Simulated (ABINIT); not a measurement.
# Cu3N (Pm-3m) in ABINIT: settings compared

The runs below take Cu3N through equation of state, with PBE, LDA, PBEsol, RPBE, BLYP.

Program: ABINIT 10.8.3 (patched build). These are calculated values, not measurements. Logs are shortened: lines on timing, memory, paths and dates and some standing lists are left out, and cuts for length are marked. The log counts tension as positive stress, the text compression.

## (1) The structure

Symmetry: Pm-3m, No. 221, cubic system. The conventional cell has a = 3.807 Å, b = 3.807 Å, c = 3.807 Å, α = 90.00°, β = 90.00°, γ = 90.00°. Cu (site symmetry 4/mmm) has 2 N at 1.90 Å as nearest neighbours. N (site symmetry m-3m) has 6 Cu at 1.90 Å as nearest neighbours.

## (2) Equation of state, PBE

The input, run.abi:

```
# Datasets: one volume each
ndtset 7
getwfk -1
scalecart1 3*0.9795861087
scalecart2 3*0.9864848297
scalecart3 3*0.9932883884
scalecart4 3*1.0000000000
scalecart5 3*1.0066227096
scalecart6 3*1.0131594038
scalecart7 3*1.0196128224

# Pseudopotentials
pp_dirpath "./"
pseudos "Cu.GGA_PBE-dft.xml, N.GGA_PBE-dft.xml"

# Structure
acell 3*1.0 Angstrom
rprim
     3.8070000000     0.0000000000     0.0000000000
     0.0000000000     3.8070000000     0.0000000000
     0.0000000000     0.0000000000     3.8070000000
ntypat 2
znucl 29 7
natom 4
typat 1 1 1 2
xred
     0.0000000000     0.0000000000     0.5000000000
     0.0000000000     0.5000000000     0.0000000000
     0.5000000000     0.0000000000     0.0000000000
     0.0000000000     0.0000000000     0.0000000000

# Plane-wave basis
ecut 19.0
pawecutdg 38.0
pawxcdev 0
pawovlp -1

# k points
kptopt 1
ngkpt 7 7 7
nshiftk 1
shiftk 0.0 0.0 0.0

# Exchange and correlation
ixc 11

# Bands and occupations
nband 38
occopt 3
tsmear 0.05 eV

# SCF cycle
nstep 100
tolvrs 1.0e-9

# Output
iomode 3
prtwf 1
prtden 0
prteig 0
prtebands 0
```

Potentials or basis: unnamed-code PAW PBE default generated set, frozen core.

Command:

```console
$ abinit run.abi > log 2>&1
```

run.abo:

```text
[... set-up lines left out ...]
 ETOT  1  -599.93941707031    -5.999E+02 7.370E+00 8.987E+01
 ETOT  2  -604.18315952302    -4.244E+00 2.155E-01 1.465E+02
 ETOT  3  -603.83438726148     3.488E-01 8.694E-02 2.207E+00
 ETOT  4  -603.83827248643    -3.885E-03 3.772E-02 8.429E-01
 ETOT  5  -603.83985149726    -1.579E-03 7.850E-03 1.636E+00
 ETOT  6  -603.83686425436     2.987E-03 1.433E-02 1.589E-01
 ETOT  7  -603.83673503073     1.292E-04 2.589E-02 3.389E-02
 ETOT  8  -603.83669845748     3.657E-05 6.219E-03 1.388E-03
 ETOT  9  -603.83670437681    -5.919E-06 9.622E-03 2.358E-03
 ETOT 10  -603.83670089887     3.478E-06 1.725E-03 1.713E-05
 ETOT 11  -603.83670093245    -3.358E-08 2.276E-03 1.083E-05
 ETOT 12  -603.83670094835    -1.590E-08 6.812E-04 1.750E-05
 ETOT 13  -603.83670091575     3.260E-08 4.402E-04 1.578E-07
 ETOT 14  -603.83670091595    -1.979E-10 3.431E-04 5.268E-08
 ETOT 15  -603.83670091584     1.133E-10 1.424E-04 1.713E-09
 ETOT 16  -603.83670091585    -9.663E-12 1.670E-04 1.547E-09
 ETOT 17  -603.83670091584     7.276E-12 8.189E-05 2.672E-10

 At SCF step   17       nres2   =  2.67E-10 < tolvrs=  1.00E-09 =>converged.
[... 1387 lines left out ...]
--- !EnergyTermsWithPAWCore
iteration_state     : {dtset: 7, }
comment             : 'Components of total free energy, including PAW core contributions'
Total energy        : -4.97507281732502E+03
Total energy DC     : -4.97507281534146E+03
Total energy (eV)   : -1.35378628034112E+05
Total energy DC (eV): -1.35378627980136E+05
...

 Cartesian components of stress tensor (hartree/bohr^3)
  sigma(1 1)=  1.53936725E-04  sigma(3 2)=  0.00000000E+00
  sigma(2 2)=  1.53936725E-04  sigma(3 1)=  0.00000000E+00
  sigma(3 3)=  1.53936725E-04  sigma(2 1)=  0.00000000E+00

-Cartesian components of stress tensor (GPa)         [Pressure= -4.5290E+00 GPa]
- sigma(1 1)=  4.52897480E+00  sigma(3 2)=  0.00000000E+00
- sigma(2 2)=  4.52897480E+00  sigma(3 1)=  0.00000000E+00
- sigma(3 3)=  4.52897480E+00  sigma(2 1)=  0.00000000E+00

== END DATASET(S) ==============================================================
================================================================================

 -outvars: echo values of variables after computation  --------
            acell      1.8897261259E+00  1.8897261259E+00  1.8897261259E+00 Bohr
           etotal1    -6.0383670092E+02
           etotal2    -6.0383900263E+02
           etotal3    -6.0384051097E+02
           etotal4    -6.0384131028E+02
           etotal5    -6.0384147067E+02
           etotal6    -6.0384107277E+02
           etotal7    -6.0384017019E+02
            fcart1    -0.0000000000E+00 -0.0000000000E+00 -0.0000000000E+00
                      -0.0000000000E+00 -0.0000000000E+00 -0.0000000000E+00
                      -0.0000000000E+00 -0.0000000000E+00 -0.0000000000E+00
                      -0.0000000000E+00 -0.0000000000E+00 -0.0000000000E+00
            fcart2    -0.0000000000E+00 -0.0000000000E+00 -0.0000000000E+00
                      -0.0000000000E+00 -0.0000000000E+00 -0.0000000000E+00
                      -0.0000000000E+00 -0.0000000000E+00 -0.0000000000E+00
                      -0.0000000000E+00 -0.0000000000E+00 -0.0000000000E+00
            fcart3    -0.0000000000E+00 -0.0000000000E+00 -0.0000000000E+00
                      -0.0000000000E+00 -0.0000000000E+00 -0.0000000000E+00
                      -0.0000000000E+00 -0.0000000000E+00 -0.0000000000E+00
                      -0.0000000000E+00 -0.0000000000E+00 -0.0000000000E+00
            fcart4    -0.0000000000E+00 -0.0000000000E+00 -0.0000000000E+00
                      -0.0000000000E+00 -0.0000000000E+00 -0.0000000000E+00
                      -0.0000000000E+00 -0.0000000000E+00 -0.0000000000E+00
                      -0.0000000000E+00 -0.0000000000E+00 -0.0000000000E+00
            fcart5    -0.0000000000E+00 -0.0000000000E+00 -0.0000000000E+00
                      -0.0000000000E+00 -0.0000000000E+00 -0.0000000000E+00
                      -0.0000000000E+00 -0.0000000000E+00 -0.0000000000E+00
                      -0.0000000000E+00 -0.0000000000E+00 -0.0000000000E+00
            fcart6    -0.0000000000E+00 -0.0000000000E+00 -0.0000000000E+00
                      -0.0000000000E+00 -0.0000000000E+00 -0.0000000000E+00
                      -0.0000000000E+00 -0.0000000000E+00 -0.0000000000E+00
[... 44 lines left out ...]
           xangst2     0.0000000000E+00  0.0000000000E+00  1.8777738733E+00
                       0.0000000000E+00  1.8777738733E+00  0.0000000000E+00
                       1.8777738733E+00  0.0000000000E+00  0.0000000000E+00
                       0.0000000000E+00  0.0000000000E+00  0.0000000000E+00
           xangst3     0.0000000000E+00  0.0000000000E+00  1.8907244473E+00
                       0.0000000000E+00  1.8907244473E+00  0.0000000000E+00
                       1.8907244473E+00  0.0000000000E+00  0.0000000000E+00
                       0.0000000000E+00  0.0000000000E+00  0.0000000000E+00
           xangst4     0.0000000000E+00  0.0000000000E+00  1.9035000000E+00
                       0.0000000000E+00  1.9035000000E+00  0.0000000000E+00
                       1.9035000000E+00  0.0000000000E+00  0.0000000000E+00
                       0.0000000000E+00  0.0000000000E+00  0.0000000000E+00
           xangst5     0.0000000000E+00  0.0000000000E+00  1.9161063277E+00
                       0.0000000000E+00  1.9161063277E+00  0.0000000000E+00
                       1.9161063277E+00  0.0000000000E+00  0.0000000000E+00
                       0.0000000000E+00  0.0000000000E+00  0.0000000000E+00
           xangst6     0.0000000000E+00  0.0000000000E+00  1.9285489251E+00
                       0.0000000000E+00  1.9285489251E+00  0.0000000000E+00
                       1.9285489251E+00  0.0000000000E+00  0.0000000000E+00
                       0.0000000000E+00  0.0000000000E+00  0.0000000000E+00
           xangst7     0.0000000000E+00  0.0000000000E+00  1.9408330074E+00
                       0.0000000000E+00  1.9408330074E+00  0.0000000000E+00
                       1.9408330074E+00  0.0000000000E+00  0.0000000000E+00
                       0.0000000000E+00  0.0000000000E+00  0.0000000000E+00
             xred      0.0000000000E+00  0.0000000000E+00  5.0000000000E-01
                       0.0000000000E+00  5.0000000000E-01  0.0000000000E+00
                       5.0000000000E-01  0.0000000000E+00  0.0000000000E+00
                       0.0000000000E+00  0.0000000000E+00  0.0000000000E+00
 Calculation completed.
```

Run time: 9.9 min. Hardware: 1 thread of Arm Neoverse V1, shared host; peak memory 0.32 GiB.

What came out:

* Equilibrium volume: 14.01 Å³/atom
* Bulk modulus: 116 GPa
* Pressure derivative of the bulk modulus: 4.8

Energy against volume, from the lowest point:
```
volume (Å³/atom)  energy (meV/atom)
          12.966              32.45
          13.242              16.79
          13.518               6.53
          13.794               1.09
          14.070               0.00
          14.346               2.71
          14.622               8.85
```

Caveat: the atomic spheres overlap; pressures at fixed basis lie under the slope of the energies; the run has no spin polarisation. PBE usually gives volumes a little too large and moduli too small.

## (3) Equation of state, LDA

run.abi: that of step 2 with these lines changed.

```diff
@@ -34,3 +34,2 @@
 pawecutdg 38.0
-pawxcdev 0
 pawovlp -1
@@ -44,3 +43,3 @@
 # Exchange and correlation
-ixc 11
+ixc 7
```

Potentials or basis: unnamed-code PAW PBE default generated set, frozen core.

Command:

```console
$ abinit run.abi > log 2>&1
```

Wall time 6.9 min (1 thread of Arm Neoverse V1, shared host); peak memory 0.21 GiB.

The run converged. Its results:

* Equilibrium volume: 12.89 Å³/atom (rough: see the caveat)
* Bulk modulus: 150 GPa (rough)

Energy against volume, from the lowest point:
| volume (Å³/atom) | energy (meV/atom) |
| --- | --- |
| 12.966 | 0.00 |
| 13.242 | 4.12 |
| 13.518 | 12.95 |
| 13.794 | 25.94 |
| 14.070 | 42.66 |
| 14.346 | 62.59 |
| 14.622 | 85.39 |

Caveat: the atomic spheres overlap; pressures at fixed basis lie under the slope of the energies; the minimum lies near or beyond the end of the volumes run; the PAW data sets were made with another functional, which shifts forces and pressure a little; the run has no spin polarisation.

## (4) Equation of state, PBEsol

run.abi: that of step 3 with these lines changed.

```diff
@@ -34,2 +34,3 @@
 pawecutdg 38.0
+pawxcdev 0
 pawovlp -1
@@ -43,3 +44,3 @@
 # Exchange and correlation
-ixc 7
+ixc -116133
```

Potentials or basis: unnamed-code PAW PBE default generated set, frozen core.

Command:

```console
$ abinit run.abi > log 2>&1
```

run.abo:

```text
[... set-up lines left out ...]
 ETOT  1  -599.57841415679    -5.996E+02 7.133E+00 9.497E+01
 ETOT  2  -603.84022461143    -4.262E+00 2.934E-01 1.544E+02
 ETOT  3  -603.46854831134     3.717E-01 1.229E-01 2.068E+00
 ETOT  4  -603.47161449604    -3.066E-03 2.120E-02 9.412E-01
 ETOT  5  -603.47306913531    -1.455E-03 1.866E-02 1.680E+00
 ETOT  6  -603.47003289498     3.036E-03 2.822E-02 1.852E-01
 ETOT  7  -603.46983205682     2.008E-04 1.878E-02 2.594E-02
 ETOT  8  -603.46980523773     2.682E-05 1.673E-02 2.331E-04
 ETOT  9  -603.46980886724    -3.630E-06 3.872E-03 2.303E-03
 ETOT 10  -603.46980552189     3.345E-06 3.186E-03 2.045E-06
 ETOT 11  -603.46980557740    -5.551E-08 1.444E-03 3.832E-06
 ETOT 12  -603.46980558019    -2.793E-09 5.004E-04 5.236E-06
 ETOT 13  -603.46980556902     1.118E-08 1.068E-03 4.046E-08
 ETOT 14  -603.46980556903    -1.432E-11 3.146E-04 4.827E-09
 ETOT 15  -603.46980556902     9.777E-12 7.351E-04 1.691E-09
 ETOT 16  -603.46980556902     0.000E+00 2.155E-04 7.262E-10

 At SCF step   16       nres2   =  7.26E-10 < tolvrs=  1.00E-09 =>converged.
[... 1365 lines left out ...]
--- !EnergyTermsWithPAWCore
iteration_state     : {dtset: 7, }
comment             : 'Components of total free energy, including PAW core contributions'
Total energy        : -4.97085373421302E+03
Total energy DC     : -4.97085373070327E+03
Total energy (eV)   : -1.35263820933948E+05
Total energy DC (eV): -1.35263820838442E+05
...

 Cartesian components of stress tensor (hartree/bohr^3)
  sigma(1 1)=  3.37942137E-04  sigma(3 2)=  0.00000000E+00
  sigma(2 2)=  3.37942137E-04  sigma(3 1)=  0.00000000E+00
  sigma(3 3)=  3.37942137E-04  sigma(2 1)=  0.00000000E+00

-Cartesian components of stress tensor (GPa)         [Pressure= -9.9426E+00 GPa]
- sigma(1 1)=  9.94260095E+00  sigma(3 2)=  0.00000000E+00
- sigma(2 2)=  9.94260095E+00  sigma(3 1)=  0.00000000E+00
- sigma(3 3)=  9.94260095E+00  sigma(2 1)=  0.00000000E+00

== END DATASET(S) ==============================================================
================================================================================

 -outvars: echo values of variables after computation  --------
            acell      1.8897261259E+00  1.8897261259E+00  1.8897261259E+00 Bohr
           etotal1    -6.0346980557E+02
           etotal2    -6.0347045677E+02
           etotal3    -6.0347037139E+02
           etotal4    -6.0346963087E+02
           etotal5    -6.0346830272E+02
           etotal6    -6.0346646491E+02
           etotal7    -6.0346416867E+02
            fcart1    -0.0000000000E+00 -0.0000000000E+00 -0.0000000000E+00
                      -0.0000000000E+00 -0.0000000000E+00 -0.0000000000E+00
                      -0.0000000000E+00 -0.0000000000E+00 -0.0000000000E+00
                      -0.0000000000E+00 -0.0000000000E+00 -0.0000000000E+00
            fcart2    -0.0000000000E+00 -0.0000000000E+00 -0.0000000000E+00
                      -0.0000000000E+00 -0.0000000000E+00 -0.0000000000E+00
                      -0.0000000000E+00 -0.0000000000E+00 -0.0000000000E+00
                      -0.0000000000E+00 -0.0000000000E+00 -0.0000000000E+00
            fcart3    -0.0000000000E+00 -0.0000000000E+00 -0.0000000000E+00
                      -0.0000000000E+00 -0.0000000000E+00 -0.0000000000E+00
                      -0.0000000000E+00 -0.0000000000E+00 -0.0000000000E+00
                      -0.0000000000E+00 -0.0000000000E+00 -0.0000000000E+00
            fcart4    -0.0000000000E+00 -0.0000000000E+00 -0.0000000000E+00
                      -0.0000000000E+00 -0.0000000000E+00 -0.0000000000E+00
                      -0.0000000000E+00 -0.0000000000E+00 -0.0000000000E+00
                      -0.0000000000E+00 -0.0000000000E+00 -0.0000000000E+00
            fcart5    -0.0000000000E+00 -0.0000000000E+00 -0.0000000000E+00
                      -0.0000000000E+00 -0.0000000000E+00 -0.0000000000E+00
                      -0.0000000000E+00 -0.0000000000E+00 -0.0000000000E+00
                      -0.0000000000E+00 -0.0000000000E+00 -0.0000000000E+00
            fcart6    -0.0000000000E+00 -0.0000000000E+00 -0.0000000000E+00
                      -0.0000000000E+00 -0.0000000000E+00 -0.0000000000E+00
                      -0.0000000000E+00 -0.0000000000E+00 -0.0000000000E+00
[... 44 lines left out ...]
           xangst2     0.0000000000E+00  0.0000000000E+00  1.8777738733E+00
                       0.0000000000E+00  1.8777738733E+00  0.0000000000E+00
                       1.8777738733E+00  0.0000000000E+00  0.0000000000E+00
                       0.0000000000E+00  0.0000000000E+00  0.0000000000E+00
           xangst3     0.0000000000E+00  0.0000000000E+00  1.8907244473E+00
                       0.0000000000E+00  1.8907244473E+00  0.0000000000E+00
                       1.8907244473E+00  0.0000000000E+00  0.0000000000E+00
                       0.0000000000E+00  0.0000000000E+00  0.0000000000E+00
           xangst4     0.0000000000E+00  0.0000000000E+00  1.9035000000E+00
                       0.0000000000E+00  1.9035000000E+00  0.0000000000E+00
                       1.9035000000E+00  0.0000000000E+00  0.0000000000E+00
                       0.0000000000E+00  0.0000000000E+00  0.0000000000E+00
           xangst5     0.0000000000E+00  0.0000000000E+00  1.9161063277E+00
                       0.0000000000E+00  1.9161063277E+00  0.0000000000E+00
                       1.9161063277E+00  0.0000000000E+00  0.0000000000E+00
                       0.0000000000E+00  0.0000000000E+00  0.0000000000E+00
           xangst6     0.0000000000E+00  0.0000000000E+00  1.9285489251E+00
                       0.0000000000E+00  1.9285489251E+00  0.0000000000E+00
                       1.9285489251E+00  0.0000000000E+00  0.0000000000E+00
                       0.0000000000E+00  0.0000000000E+00  0.0000000000E+00
           xangst7     0.0000000000E+00  0.0000000000E+00  1.9408330074E+00
                       0.0000000000E+00  1.9408330074E+00  0.0000000000E+00
                       1.9408330074E+00  0.0000000000E+00  0.0000000000E+00
                       0.0000000000E+00  0.0000000000E+00  0.0000000000E+00
             xred      0.0000000000E+00  0.0000000000E+00  5.0000000000E-01
                       0.0000000000E+00  5.0000000000E-01  0.0000000000E+00
                       5.0000000000E-01  0.0000000000E+00  0.0000000000E+00
                       0.0000000000E+00  0.0000000000E+00  0.0000000000E+00
 Calculation completed.
```

It took 15 min on 1 thread of Arm Neoverse V1, shared host; peak memory 0.32 GiB.

Results:

| Item | Value |
| --- | --- |
| Equilibrium volume | 13.34 Å³/atom |
| Bulk modulus | 135 GPa |
| Pressure derivative of the bulk modulus | 4.8 |

Energy against volume, from the lowest point:
| volume (Å³/atom) | energy (meV/atom) |
| --- | --- |
| 12.966 | 4.43 |
| 13.242 | 0.00 |
| 13.518 | 0.58 |
| 13.794 | 5.62 |
| 14.070 | 14.65 |
| 14.346 | 27.16 |
| 14.622 | 42.78 |

Caveat: the atomic spheres overlap; pressures at fixed basis lie under the slope of the energies; the PAW data sets were made with another functional, which shifts forces and pressure a little; the run has no spin polarisation.

(Part 1 of 2 ends here.)
